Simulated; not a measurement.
Response of TlI to small distortions

```xyz
2
Lattice="4.1980 0.0000 0.0000 0.0000 4.1980 0.0000 0.0000 0.0000 4.1980" Properties=species:S:1:pos:R:3 pbc="T T T"
Tl    0.0000    0.0000    0.0000
I     2.0990    2.0990    2.0990
```

Atoms are numbered in the order listed.

The conventional cell has a = 4.198 Å, b = 4.198 Å, c = 4.198 Å, α = 90.00°, β = 90.00°, γ = 90.00°. Tl (atom 1) is surrounded by 8 I at 3.64 Å. I (atom 2) is surrounded by 8 Tl at 3.64 Å.

The cell is COD entry 9008795, as deposited and not checked against the literature; nothing was relaxed.

No spin–orbit coupling, which matters for the heavy atoms here.

Theory: DFT, PBE, all-electron LAPW, scalar-relativistic.

Settings: a Γ-centred 6×6×6 k mesh, Fermi–Dirac smearing of 0.01 eV, basis error target 1 meV/atom, no spin polarisation.

The unchanged cell is at 1.22 GPa, so energy changes include a term −P ΔV where the volume moves.

x, y and z are the Cartesian axes of the cell as listed; fractional coordinates follow a strain, and an engineering shear is twice the off-diagonal strain component.

One change gave: energy change +7 meV/atom; stress change (xx, yy, zz, yz, xz, xy) 0.56, 0.56, 0.31, 0.00, 0.00, 0.00 GPa, compression positive; gap on the k mesh 1.62 → 1.53 eV. Which change was it?
A. equal xy, yz and zx engineering shear strains of +2 %
B. x and y strained by -1 %, z held
C. atom 2 (I) moved by (0.0173, 0.0173, 0.0173) Å

B. For equal xy, yz and zx engineering shear strains of +2 %: energy change under 1 meV/atom; stress change (xx, yy, zz, yz, xz, xy) 0.03, 0.03, 0.03, -0.12, -0.12, -0.12 GPa, compression positive; gap on the k mesh 1.62 → 1.53 eV. For atom 2 (I) moved by (0.0173, 0.0173, 0.0173) Å: energy change under 1 meV/atom; stress change (xx, yy, zz, yz, xz, xy) 0.00, 0.00, 0.00, 0.00, 0.00, 0.00 GPa, compression positive; gap on the k mesh 1.62 → 1.62 eV.

Time and hardware: 4 timed runs behind this (inputs of 2 atoms) took 8.2 to 14 s of wall time each, on one thread (processor not recorded). The program was a development build.
